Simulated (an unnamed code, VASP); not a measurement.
# NaTlO (P6_3mc) in two plane-wave programs

Aim: how closely do two programs agree when they are given the same cell, functional and k mesh? The cell is taken from a series of runs on this material, whose earlier steps may have relaxed, scaled, displaced or heated it; both programs get it as it stands.

Calculated with the unnamed code; plane waves, with VASP 6.6.1 beside it; LDA.

## Step 1: The starting structure

It takes space group P6_3mc (No. 186, hexagonal). Conventional cell: a = 3.484 Å, b = 3.484 Å, c = 11.395 Å, α = 90.00°, β = 90.00°, γ = 120.00°. Nearest to Na lie 3 O at 2.29 Å. Nearest to Tl lie 3 O at 2.47 Å. O has 3 Na at 2.29 Å and 3 Tl at 2.47 Å nearest. Farther neighbours and most contacts between anions are not listed.

As a file:

```cif
data_structure
_symmetry_space_group_name_H-M 'P6_3mc'
_symmetry_Int_Tables_number 186
_cell_length_a 3.4844
_cell_length_b 3.4844
_cell_length_c 11.3946
_cell_angle_alpha 90.000
_cell_angle_beta 90.000
_cell_angle_gamma 120.000
_cell_volume 119.81
loop_
_atom_site_label
_atom_site_type_symbol
_atom_site_symmetry_multiplicity
_atom_site_Wyckoff_symbol
_atom_site_fract_x
_atom_site_fract_y
_atom_site_fract_z
_atom_site_occupancy
Na1 Na 2 b 0.66667 0.33333 0.89389 1
Tl1 Tl 2 b 0.33333 0.66667 0.11572 1
O1 O 2 a 0.00000 0.00000 0.99040 1
```

## Step 2: VASP: relaxation of cell and atoms, LDA

The relaxed volume is the usual yardstick between codes: in a stiff, nearly cubic crystal its relative difference is about their pressure difference at one cell divided by the bulk modulus.

Lines of VASP's logs that name or quote its potential files are left out.

Input file INCAR:

```
SYSTEM = NaTlO
PREC     = Accurate       ! precision mode
ENCUT    = 600            ! plane-wave cutoff, eV
EDIFF    = 1E-6           ! SCF threshold, eV
ISMEAR   = -1             ! smearing method
SIGMA    = 0.01           ! smearing width, eV
LREAL    = .False.        ! projectors in reciprocal space
LASPH    = .True.         ! aspherical terms in the spheres
NELM     = 80             ! most SCF steps
ALGO     = Normal         ! electronic algorithm
ISIF     = 3              ! what is computed and relaxed
LWAVE    = .False.        ! write WAVECAR
LCHARG   = .False.        ! write CHGCAR
GGA      = CA             ! functional
IBRION   = 2              ! ionic algorithm
NSW      = 80             ! ionic steps
EDIFFG   = -0.01          ! ionic threshold
```

Input file POSCAR:

```
NaTlO
1.0
    3.4843866000      0.0000000000      0.0000000000
   -1.7421933000      3.0175673000      0.0000000000
    0.0000000000      0.0000000000     11.3945916000
Na Tl O
2 2 2
Direct
    0.6666666700      0.3333333300      0.8938852900
    0.3333333300      0.6666666700      0.3938852900
    0.3333333300      0.6666666700      0.1157190300
    0.6666666700      0.3333333300      0.6157190300
    0.0000000000      0.0000000000      0.9903956800
    0.0000000000      0.0000000000      0.4903956800
```

Input file KPOINTS:

```
regular mesh
0
Gamma
  9 9 3
  0 0 0
```

Potentials, in the order of the species: Na_pv, Tl_d and O (LDA family, release 64).

On the command line:

```console
$ mpirun -np 1 vasp_std > vasp.out
```

Numbers of over 12 decimals in the logs are rounded to 6 here.

The log of the run:

```text
[banner, memory and clock lines left out]
POSCAR found type information on POSCAR NaTlO
 POSCAR found :  3 types and       6 ions
 LDA part: xc-table for (Slater(with rela. corr.)+CA(PZ))
 , standard interpolation
 POSCAR, INCAR and KPOINTS ok, starting setup
 FFT: planning ... GRIDC
 FFT: planning ... GRID_SOFT
 FFT: planning ... GRID
 WAVECAR not read
 entering main loop
N       E                     dE             d eps       ncg     rms          rms(c)
DAV:   1     0.492280028556E+03    0.49228E+03   -0.28993E+04  1488   0.196E+03
DAV:   2     0.232008407287E+02   -0.46908E+03   -0.45496E+03  1537   0.493E+02
DAV:   3    -0.303476074797E+02   -0.53548E+02   -0.52065E+02  1820   0.142E+02
DAV:   4    -0.322383099886E+02   -0.18907E+01   -0.18880E+01  1593   0.262E+01
DAV:   5    -0.322756816655E+02   -0.37372E-01   -0.37350E-01  1816   0.395E+00    0.140E+01
DAV:   6    -0.265097119593E+02    0.57660E+01   -0.37642E+01  1900   0.425E+01    0.104E+01
DAV:   7    -0.261808544232E+02    0.32886E+00   -0.54573E+00  1488   0.122E+01    0.477E+00
DAV:   8    -0.260386844160E+02    0.14217E+00   -0.11707E+00  1649   0.531E+00    0.139E+00
DAV:   9    -0.260140706461E+02    0.24614E-01   -0.10916E-01  2135   0.182E+00    0.358E-01
DAV:  10    -0.260162791455E+02   -0.22085E-02   -0.23991E-02  1652   0.785E-01    0.314E-01
DAV:  11    -0.260141195900E+02    0.21596E-02   -0.84952E-03  1905   0.469E-01    0.377E-02
DAV:  12    -0.260142078396E+02   -0.88250E-04   -0.10302E-03  1614   0.153E-01    0.244E-02
DAV:  13    -0.260142068398E+02    0.99978E-06   -0.63573E-05  1846   0.392E-02    0.173E-02
DAV:  14    -0.260142055704E+02    0.12695E-05   -0.55872E-06  1485   0.140E-02    0.872E-03
DAV:  15    -0.260142048435E+02    0.72688E-06   -0.76320E-06  1495   0.139E-02
   1 F= -.26014205E+02 E0= -.26014205E+02  d E =-.260142E+02
[...]
2 F= -.26067621E+02 E0= -.26067621E+02  d E =-.534161E-01
[...]
3 F= -.26068276E+02 E0= -.26068276E+02  d E =-.540707E-01
[...]
4 F= -.26073856E+02 E0= -.26073856E+02  d E =-.558034E-02
[...]
5 F= -.26076788E+02 E0= -.26076788E+02  d E =-.851213E-02
[...]
6 F= -.26076977E+02 E0= -.26076977E+02  d E =-.870149E-02
[...]
7 F= -.26078415E+02 E0= -.26078415E+02  d E =-.143835E-02
       N       E                     dE             d eps       ncg     rms          rms(c)
DAV:   1    -0.260832655140E+02   -0.48494E-02   -0.13021E+00  1488   0.707E+00    0.472E-01
DAV:   2    -0.260804855941E+02    0.27799E-02   -0.41303E-02  1551   0.139E+00    0.198E-01
DAV:   3    -0.260797016549E+02    0.78394E-03   -0.22392E-03  1866   0.410E-01    0.127E-01
DAV:   4    -0.260794353154E+02    0.26634E-03   -0.58548E-04  1715   0.195E-01    0.645E-02
DAV:   5    -0.260793958296E+02    0.39486E-04   -0.55236E-05  1868   0.532E-02    0.117E-02
DAV:   6    -0.260793941837E+02    0.16459E-05   -0.78404E-06  1705   0.206E-02    0.469E-03
DAV:   7    -0.260793940735E+02    0.11022E-06   -0.13760E-06   968   0.114E-02
   8 F= -.26079394E+02 E0= -.26079394E+02  d E =-.241704E-02
[... lines that VASP prints between these steps are left out, but for these:]
 ZBRENT: interpolating
 reached required accuracy - stopping structural energy minimisation
```

Parts of OUTCAR (step 2):

```text
 ion  position               nearest neighbor table
   1  0.667  0.333  0.894-   5 2.29   5 2.29   5 2.29   4 3.17   3 3.23   3 3.23   3 3.23
   2  0.333  0.667  0.394-   6 2.29   6 2.29   6 2.29   3 3.17   4 3.23   4 3.23   4 3.23
   3  0.333  0.667  0.116-   5 2.47   5 2.47   5 2.47   2 3.17   1 3.23   1 3.23   1 3.23
   4  0.667  0.333  0.616-   6 2.47   6 2.47   6 2.47   1 3.17   2 3.23   2 3.23   2 3.23
   5  0.000  0.000  0.990-   1 2.29   1 2.29   1 2.29   3 2.47   3 2.47   3 2.47
   6  0.000  0.000  0.490-   2 2.29   2 2.29   2 2.29   4 2.47   4 2.47   4 2.47

----------------------------------------------------------------------------------------

  volume of cell :     119.8070

  direct lattice vectors                    reciprocal lattice vectors
     3.484386600  0.000000000  0.000000000     0.286994560  0.165696387  0.000000000
    -1.742193300  3.017567300  0.000000000     0.000000000  0.331392775  0.000000000
     0.000000000  0.000000000 11.394591600     0.000000000  0.000000000  0.087760934

 Following reciprocal coordinates:
            Coordinates               Weight
  0.000000  0.000000  0.000000      1.000000
  0.111111 -0.000000  0.000000      6.000000
  0.222222  0.000000  0.000000      6.000000
  0.333333  0.000000  0.000000      6.000000
  0.444444  0.000000  0.000000      6.000000
  0.111111  0.111111  0.000000      6.000000
  0.222222  0.111111  0.000000     12.000000
  0.333333  0.111111  0.000000     12.000000
  0.444444  0.111111  0.000000      6.000000
  0.222222  0.222222  0.000000      6.000000
[...]
12      -7.2569      2.00000
     13      -7.0729      2.00000
     14      -7.0720      2.00000
     15      -6.9354      2.00000
     16      -6.9346      2.00000
     17      -6.9300      2.00000
     18      -6.9285      2.00000
     19      -3.0992      2.00000
     20      -3.0294      2.00000
     21       0.9209      2.00000
     22       1.0004      2.00000
     23       1.6417      2.00000
     24       1.7038      2.00000
     25       1.7578      2.00000
     26       2.0682      2.00000
     27       5.3469      0.00000
     28       6.0410      0.00000
     29       9.0491      0.00000
     30      10.0119      0.00000
     31      10.2675      0.00000

 k-point    19 :       0.2222    0.1111    0.3333
  band No.  band energies     occupation
      1     -19.4218      2.00000
      2     -19.4209      2.00000
      3     -19.3822      2.00000
      4     -19.3821      2.00000
      5     -19.3368      2.00000
      6     -19.3368      2.00000
      7     -13.2015      2.00000
      8     -13.1990      2.00000
      9      -7.3170      2.00000
     10      -7.3155      2.00000
     11      -7.1216      2.00000
     12      -7.1178      2.00000
     13      -7.0349      2.00000
     14      -7.0330      2.00000
     15      -6.9474      2.00000
     16      -6.9444      2.00000
     17      -6.8336      2.00000
     18      -6.8335      2.00000
     19      -2.6378      2.00000
     20      -2.6141      2.00000
     21       0.5159      2.00000
     22       0.6745      2.00000
     23       1.4615      2.00000
     24       1.4688      2.00000
     25       2.0323      2.00000
     26       2.3079      2.00000
     27       6.2195      0.00000
     28       6.6111      0.00000
     29       7.9667      0.00000
     30       8.0458      0.00000
     31       9.6687      0.00000

 k-point    20 :       0.3333    0.1111    0.3333
  band No.  band energies     occupation
      1     -19.4284      2.00000
      2     -19.4281      2.00000
      3     -19.3953      2.00000
      4     -19.3949      2.00000
      5     -19.3452      2.00000
      6     -19.3451      2.00000
      7     -13.1111      2.00000
      8     -13.1099      2.00000
      9      -7.3672      2.00000
     10      -7.3665      2.00000
     11      -7.0888      2.00000
     12      -7.0877      2.00000
     13      -6.9874      2.00000
     14      -6.9840      2.00000
     15      -6.8830      2.00000
     16      -6.8812      2.00000
     17      -6.7225      2.00000
     18      -6.7222      2.00000
     19      -2.1569      2.00000
     20      -2.1258      2.00000
     21       0.3536      2.00000
     22       0.4880      2.00000
     23       1.2749      2.00000
     24       1.2783      2.00000
     25       2.3501      2.00000
     26       2.4676      2.00000
     27       5.6568      0.00000
     28       5.9349      0.00000
     29       7.5525      0.00000
     30       7.8430      0.00000
     31       9.6023      0.00000

 k-point    21 :       0.4444    0.1111    0.3333
  band No.  band energies     occupation
      1     -19.4357      2.00000
      2     -19.4355      2.00000
      3     -19.3956      2.00000
      4     -19.3952      2.00000
      5     -19.3485      2.00000
      6     -19.3484      2.00000
      7     -13.0760      2.00000
      8     -13.0753      2.00000
      9      -7.3882      2.00000
     10      -7.3879      2.00000
     11      -7.1033      2.00000
     12      -7.1033      2.00000
     13      -6.9658      2.00000
     14      -6.9653      2.00000
     15      -6.8127      2.00000
     16      -6.8113      2.00000
     17      -6.6929      2.00000
     18      -6.6929      2.00000
     19      -1.9427      2.00000
     20      -1.8944      2.00000
     21       0.3656      2.00000
     22       0.4466      2.00000
     23       1.2354      2.00000
     24       1.2388      2.00000
     25       2.3596      2.00000
     26       2.5780      2.00000
     27       4.9213      0.00000
     28       5.2654      0.00000
     29       8.3225      0.00000
     30       8.4192      0.00000
     31       8.9925      0.00000

------------------------ aborting loop because EDIFF is reached ----------------------------------------

  FORCE on cell =-STRESS in cart. coord.  units (eV):
  Direction    XX          YY          ZZ          XY          YZ          ZX
  --------------------------------------------------------------------------------------
  augment   307.29828   307.29835   306.19194     0.00006     0.00000     0.00000
  -------------------------------------------------------------------------------------
  Total       -0.0112984     -0.0112984     -0.0547381      0.0000000      0.0000000      0.0000000
  in kB       -0.1613951     -0.1613951     -0.7819187      0.0000000      0.0000000      0.0000000
  external PRESSURE =      -0.3682363 kB  Pullay stress =       0.0000000 kB

 VOLUME and BASIS-vectors are now :
 -----------------------------------------------------------------------------
  energy-cutoff  :      600.00
  volume of cell :      112.16
      direct lattice vectors                 reciprocal lattice vectors
     3.402713894  0.000000000  0.000000000     0.293883068  0.169673469  0.000000000
    -1.701356947  2.946836663 -0.000000000     0.000000000  0.339346939  0.000000000
    -0.000000000 -0.000000000 11.185540026     0.000000000  0.000000000  0.089401137

 POSITION                                       TOTAL-FORCE (eV/Angst)
 -----------------------------------------------------------------------------------
      1.70136      0.98228      9.97621         0.000000     -0.000000     -0.004630
     -0.00000      1.96456      4.38344        -0.000000      0.000000     -0.004630
     -0.00000      1.96456      1.31060        -0.000000     -0.000000     -0.005305
      1.70136      0.98228      6.90337         0.000000      0.000000     -0.005305
     -0.00000     -0.00000     11.08427        -0.000000     -0.000000      0.009935
      0.00000     -0.00000      5.49150        -0.000000      0.000000      0.009935
 -----------------------------------------------------------------------------------
    total drift:                                0.000005     -0.000002     -0.000523

  FREE ENERGIE OF THE ION-ELECTRON SYSTEM (eV)
  ---------------------------------------------------
  free  energy   TOTEN  =       -26.0793940735 eV

  energy  without entropy=      -26.0793940735  energy(sigma->0) =      -26.07939407

 reached required accuracy - stopping structural energy minimisation

[... 3 further parts left out ...]
```

CONTCAR:

```
NaTlO
   1.00000000000000
     3.4027138942254482    0.0000000000000000    0.0000000000000000
    -1.7013569471127241    2.9468366628560134   -0.0000000000000000
    -0.0000000000000000   -0.0000000000000000   11.1855400257365787
  Na              Tl              O
     2     2     2
Direct
     0.6666666699999979    0.3333333300000021    0.8918845544794215
     0.3333333300000021    0.6666666699999979    0.3918845544794215
     0.3333333300000021    0.6666666699999979    0.1171693344694575
     0.6666666699999979    0.3333333300000021    0.6171693344694575
     0.0000000000000000    0.0000000000000000    0.9909461110511210
     0.0000000000000000    0.0000000000000000    0.4909461110511210
```

(Part 1 of 2 ends here.)

[Lines on the potential files, build, host, timing and source positions are cut from VASP's logs without a mark.]

[Logs are printed without paths, hosts, clocks, repeated set-up lines and the standing remarks that a program may print on its own settings, such as how far it seeks lower states.]

[Hosts, paths, dates, database ids (printed as entryN), source tags and the programs' standing remarks are cut or masked in the printed files.]

[VASP runs that did not converge can be left out without a line of their own.]
